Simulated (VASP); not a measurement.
Here is a VASP 6.6.1 calculation.

The input INCAR:

```
SYSTEM = SrFeO3
  PREC = Accurate
  ENCUT = 520
  EDIFF = 1E-7
  ISMEAR = -1
  SIGMA = 0.05
  LREAL = .False.
  LASPH = .True.
  NELM = 120
  ALGO = Fast
  ISIF = 2
  LWAVE = .False.
  LCHARG = .False.
  ISPIN = 2
  MAGMOM = 0 3 0 0 0
  LORBIT = 11
  LMAXMIX = 4
  GGA = B5
  ALDAX = 1.0
  AGGAX = 1.0
  AGGAC = 1.0
  ALDAC = 0.0
```

File KPOINTS:

```
regular mesh
0
Gamma
  5 5 5
  0 0 0
```

POSCAR

```
SrFeO3
1.0
    3.8288137933      0.0000000000      0.0000000000
    0.0000000000      3.8288137933      0.0000000000
    0.0000000000      0.0000000000      3.8288137933
Sr Fe O
1 1 3
Direct
    0.0000000000      0.0000000000      0.0000000000
    0.5000000000      0.5000000000      0.5000000000
    0.5000000000      0.5000000000      0.0000000000
    0.5000000000      0.0000000000      0.5000000000
    0.0000000000      0.5000000000      0.5000000000
```

The input KPOINTS_OPT:

```
path GXMGRX,MR
15
line-mode
reciprocal
 0.0000000000  0.0000000000  0.0000000000  G
 0.0000000000  0.5000000000  0.0000000000  X

 0.0000000000  0.5000000000  0.0000000000  X
 0.5000000000  0.5000000000  0.0000000000  M

 0.5000000000  0.5000000000  0.0000000000  M
 0.0000000000  0.0000000000  0.0000000000  G

 0.0000000000  0.0000000000  0.0000000000  G
 0.5000000000  0.5000000000  0.5000000000  R

 0.5000000000  0.5000000000  0.5000000000  R
 0.0000000000  0.5000000000  0.0000000000  X

 0.5000000000  0.5000000000  0.0000000000  M
 0.5000000000  0.5000000000  0.5000000000  R
```

Potentials or basis: VASP PAW PBE potentials, release 64 (Sr_sv, Fe, O).

Launch:

```bash
$ cat potpaw_PBE.64/Sr_sv/POTCAR potpaw_PBE.64/Fe/POTCAR potpaw_PBE.64/O/POTCAR > POTCAR
$ mpirun -np 1 vasp_std > vasp.out
```

Problem. Estimate the band gap along the path.

Solution. None (metal or under the smearing width).

Problem. Predict the site moments.

Solution. Sr +0.01; Fe +2.55; O +0.12 μB.

Levels at the corners of the path, in eV from the Fermi level:
Spin up:
```csv
point,band 16,band 17,band 18,band 19,band 20,band 21,band 22,band 23,band 24
Γ,-2.10,-2.01,-2.01,-1.32,-1.32,-1.32,5.11,5.11,6.34
X,-2.00,-1.83,-1.83,-0.98,-0.98,0.65,6.98,7.26,7.86
X,-2.00,-1.83,-1.83,-0.98,-0.98,0.65,6.98,7.26,7.86
M,-1.51,-1.25,-1.25,-1.04,-0.82,2.77,7.71,7.91,9.27
M,-1.51,-1.25,-1.25,-1.04,-0.82,2.77,7.71,7.91,9.27
Γ,-2.10,-2.01,-2.01,-1.32,-1.32,-1.32,5.11,5.11,6.34
Γ,-2.10,-2.01,-2.01,-1.32,-1.32,-1.32,5.11,5.11,6.34
R,-1.10,-0.95,-0.95,-0.95,2.78,2.78,6.73,6.73,6.73
R,-1.10,-0.95,-0.95,-0.95,2.78,2.78,6.73,6.73,6.73
X,-2.00,-1.83,-1.83,-0.98,-0.98,0.65,6.98,7.26,7.86
M,-1.51,-1.25,-1.25,-1.04,-0.82,2.77,7.71,7.91,9.27
R,-1.10,-0.95,-0.95,-0.95,2.78,2.78,6.73,6.73,6.73
```
Spin down:
| point | band 13 | band 14 | band 15 | band 16 | band 17 | band 18 | band 19 | band 20 |
| --- | --- | --- | --- | --- | --- | --- | --- | --- |
| Γ | -1.75 | -1.11 | -1.11 | -1.11 | -0.88 | -0.88 | -0.88 | 0.27 |
| X | -3.08 | -2.59 | -1.63 | -1.63 | -0.82 | 0.28 | 0.82 | 0.82 |
| X | -3.08 | -2.59 | -1.63 | -1.63 | -0.82 | 0.28 | 0.82 | 0.82 |
| M | -3.59 | -2.13 | -2.13 | -0.66 | 0.73 | 0.73 | 0.86 | 1.15 |
| M | -3.59 | -2.13 | -2.13 | -0.66 | 0.73 | 0.73 | 0.86 | 1.15 |
| Γ | -1.75 | -1.11 | -1.11 | -1.11 | -0.88 | -0.88 | -0.88 | 0.27 |
| Γ | -1.75 | -1.11 | -1.11 | -1.11 | -0.88 | -0.88 | -0.88 | 0.27 |
| R | -4.44 | -0.56 | -0.56 | -0.56 | 1.09 | 1.09 | 1.09 | 4.17 |
| R | -4.44 | -0.56 | -0.56 | -0.56 | 1.09 | 1.09 | 1.09 | 4.17 |
| X | -3.08 | -2.59 | -1.63 | -1.63 | -0.82 | 0.28 | 0.82 | 0.82 |
| M | -3.59 | -2.13 | -2.13 | -0.66 | 0.73 | 0.73 | 0.86 | 1.15 |
| R | -4.44 | -0.56 | -0.56 | -0.56 | 1.09 | 1.09 | 1.09 | 4.17 |

Caveat: a cell with one magnetic atom can't hold antiferromagnetic order, which such compounds often take; semilocal functionals often make such compounds metallic where correlation or magnetic order opens a gap, which also shifts bond lengths.

The BLYP band structure behind this (5 atoms in its input) took 3.7 min of wall time on one MPI rank of Intel Xeon Platinum 8559C (Emerald Rapids). The host was shared, so the time is rough.
